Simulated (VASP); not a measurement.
Input of a VASP 6.6.1 run:

INCAR

```
SYSTEM = SiRu
PREC = Accurate
ENCUT = 500
EDIFF = 1E-7
ISMEAR = 0
SIGMA = 0.02
LREAL = .False.
LASPH = .True.
NELM = 60
ALGO = Fast
ISIF = 2
LWAVE = .False.
LCHARG = .False.
GGA = CA
```

Contents of KPOINTS:

```
regular mesh
0
Gamma
  9 9 9
  0 0 0
```

The input POSCAR:

```
SiRu
1.0
    2.9161240700      0.0000000000      0.0000000000
    0.0000000000      2.9161240700      0.0000000000
    0.0000000000      0.0000000000      2.9161240700
Ru Si
1 1
Direct
    0.0000000000      0.0000000000      0.0000000000
    0.5000000000      0.5000000000      0.5000000000
```

Potentials or basis: VASP PAW LDA potentials, release 64 (Ru, Si).

The run is started by

```sh
$ cat potpaw_LDA.64/Ru/POTCAR potpaw_LDA.64/Si/POTCAR > POTCAR
$ mpirun -np 1 vasp_std > vasp.out
```

Estimate the band gap on the k mesh.

none (metal or under the smearing width).

Predict the pressure.

-5.1 GPa.

The LDA single point behind this (2 atoms in its input) took 5.7 s on one MPI rank of Intel Xeon Platinum 8488C (Sapphire Rapids). The host was shared with other jobs, which can slow a run.
